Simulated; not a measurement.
**Choice of functional: Pb**

```yaml
crystal:
  lattice:
    - [0.00000, 2.46980, 2.46980]
    - [2.46980, 0.00000, 2.46980]
    - [2.46980, 2.46980, 0.00000]
  atoms:
    - { symbol: Pb, position: [0.00000, 0.00000, 0.00000] }
```

Structure: COD 9012959, as refined from experiment and not relaxed. It is an old determination, and later ones may differ.

Spin–orbit coupling is left out, though it moves levels of the heavy atoms by tenths of an eV or more.

One fixed cell is solved with several functionals by all-electron LAPW, scalar-relativistically. A positive pressure means that the functional wants a larger cell.

Numerical set-up: a Γ-centred 12×12×12 k mesh, Fermi–Dirac smearing of 0.05 eV, basis error target 0.25 meV/atom, no spin polarisation.

Q: One of the runs gave P (GPa) = -1.46, lowest level at Γ above −25 eV, from the valence-band top or, without a gap, the Fermi level (eV) = -17.00. Which setting was it?
A. LDA
B. r²SCAN
C. PBE
D. PBEsol

A: A. The full set:
```json
{"setting": "PBE", "P (GPa)": "3.01", "lowest level at Γ above −25 eV, from the valence-band top or, without a gap, the Fermi level (eV)": "-17.12"}
{"setting": "LDA", "P (GPa)": "-1.46", "lowest level at Γ above −25 eV, from the valence-band top or, without a gap, the Fermi level (eV)": "-17.00"}
{"setting": "PBEsol", "P (GPa)": "0.09", "lowest level at Γ above −25 eV, from the valence-band top or, without a gap, the Fermi level (eV)": "-17.04"}
{"setting": "r²SCAN", "P (GPa)": "1.81", "lowest level at Γ above −25 eV, from the valence-band top or, without a gap, the Fermi level (eV)": "-17.83"}
```

Time and hardware: 4 timed runs behind this took 9.9 to 15 s of wall time each, on one thread (processor not recorded). The program was a development build.
